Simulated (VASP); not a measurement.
CsCdF3: single point with PBEsol

The system is CsCdF3.

```xyz
5
Lattice="4.6551 0.0000 0.0000 0.0000 4.3186 0.0000 0.0000 0.0000 4.4868" Properties=species:S:1:pos:R:3 pbc="T T T"
Cs    0.0000    0.0000    0.0000
Cd    2.3275    2.1593    2.2434
F     0.0000    2.1593    2.2434
F     2.3275    0.0000    2.2434
F     2.3275    2.1593    0.0000
```

The cell is a database's computed one.

The cell isn't the ideal one: strain +0.0375 x Voigt [1, -1, 0, 0, 0, 0], atoms carried along.

```yaml
Program: VASP 6.6.1
Task: single point
Functional: PBEsol
Potentials_or_basis: VASP PAW PBE potentials, release 64 (Cs_sv, Cd, F)
Cutoff: 520 eV
k_mesh: 6 × 6 × 6
Occupations: gaussian, width 0.05 eV
Spin: no spin polarisation
```

```json
{
 "Pressure": "-0.1 GPa",
 "Band gap on the k mesh": "3.02 eV, indirect (least direct gap 4.17 eV)"
}
```

Stress tensor (GPa, compression positive):
```
-2.73  0.00  0.00
 0.00  2.76  0.00
 0.00  0.00 -0.48
```

Levels at points of the mesh, in eV from the valence-band top:
```
           k point  band 18  band 19  band 20  band 21  band 22  band 23  band 24  band 25
(0.00, 0.00, 0.00)    -1.52    -1.31    -1.15    -1.15     3.02     7.12     7.40     9.54
(0.50, 0.00, 0.00)    -1.66    -1.64    -1.13    -1.11     5.24     7.14     7.86     9.35
(0.00, 0.50, 0.00)    -1.59    -1.51    -1.49    -1.49     5.75     7.35     8.36     9.19
(0.50, 0.50, 0.00)    -1.43    -1.41    -1.23    -0.16     6.24     8.79     9.20     9.52
(0.00, 0.00, 0.50)    -1.66    -1.50    -1.30    -1.29     5.48     7.23     8.09     9.08
(0.50, 0.00, 0.50)    -1.51    -1.42    -1.19    -0.28     6.07     8.57     9.18     9.34
(0.00, 0.50, 0.50)    -1.29    -1.13    -1.13    -0.02     6.39     8.94     9.41     9.56
(0.50, 0.50, 0.50)    -0.99    -0.99    -0.30     0.00     6.84     6.88     6.95     8.13
```

Run time: 85 s on 1 thread of Intel(R) Xeon(R) Platinum 8488C (Sapphire Rapids) (shared host), peak memory 0.3 GiB.

Caveat: the PAW data sets were made with another functional, which shifts forces and pressure a little; spin-orbit coupling is left out, which moves the levels of the heavy elements. A k mesh can miss the band edges.
